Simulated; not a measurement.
# HfPt: computed properties

Theory: DFT PBE, scalar-relativistic, plane waves, PAW.

Cutoff 420 eV; k points 12×12×12 on the computed 2-atom cell (Γ-centred); Gaussian smearing, width 0.10 eV; no spin polarisation.

The structure is relaxed at this level of theory with its symmetry kept. Whether it is the stable form of this composition wasn't checked.

```
CELL_PARAMETERS angstrom
3.33465 0.00000 0.00000
0.00000 3.33465 0.00000
0.00000 0.00000 3.33465
ATOMIC_POSITIONS crystal
Hf 0.00000 0.00000 0.00000
Pt 0.50000 0.50000 0.50000
```

| Property | Result |
| --- | --- |
| Space group | Pm-3m (No. 221) |
| Volume per atom | 18.54 Å³ |
| Formation energy from the elements' standard states (uncorrected) | -0.947 eV/atom |
| Kohn–Sham band gap | none (metal) |
| Density of states at the Fermi level | 1.50 states/eV per cell |
| Löwdin character within 0.5 eV of the Fermi level | Hf 5d 62 %, Pt 5d 22 %, unprojected 9 % |
| Bulk modulus | 178 GPa |
| Its pressure derivative | 4.4 |
| Bader charges (e) | Hf (1 in the cell) 1.66, Pt (1 in the cell) -1.66 |

Spin-orbit coupling is left out, which matters for the bands of heavy elements.

Cost: 11 of the runs behind this took 3.9 to 17 s of wall time each (median 4.3 s), on 1 to 2 threads of Arm Neoverse V1 (where recorded). Of these: PBE single point (8 runs), 3.9 to 17 s each on one thread; PBE cell relaxation, 9.7 s on 2 threads. This isn't a like-for-like benchmark. Some hosts were shared with other jobs. The program was a development build.
